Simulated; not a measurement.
## Two states of GdAg

```yaml
crystal:
  lattice:
    - [3.60402, 0.00000, 0.00000]
    - [0.00000, 3.60402, 0.00000]
    - [0.00000, 0.00000, 7.20804]
  atoms:
    - { symbol: Ag, position: [0.00000, 0.00000, 0.00000] }
    - { symbol: Ag, position: [0.00000, 0.00000, 0.50000] }
    - { symbol: Gd, position: [0.50000, 0.50000, 0.25000] }
    - { symbol: Gd, position: [0.50000, 0.50000, 0.75000] }
```

Single point with PBE. Cutoff 420 eV, PAW datasets, 7×7×4 Γ-centred k mesh, fermi-dirac filling (width 0.1018 eV).

State A: Gd3 up, Gd4 down (collinear spin). State B: Gd3 up, Gd4 up (collinear spin).

Compare the two self-consistent states.

State B is lower by 4.4 meV an atom at zero smearing.

```
state  free energy (meV/atom)  largest moment in a small sphere (μB)  net moment (μB/cell)  gap on mesh (eV)  pressure (GPa)  largest force (eV/Å)
    A                     4.6                                   6.99                  0.00             metal             4.8                  0.00
    B                     0.0                                   7.02                 14.51             metal             4.7                  0.00
```

Origin: a database entry at a rescaled volume. Caveats: f shells without a U or exact exchange are poorly placed.

Timing: of two timed runs behind this (inputs of 4 atoms), the shorter needed 51 s of wall time and the longer 52 s, on one thread (processor not recorded). The program was a development build.
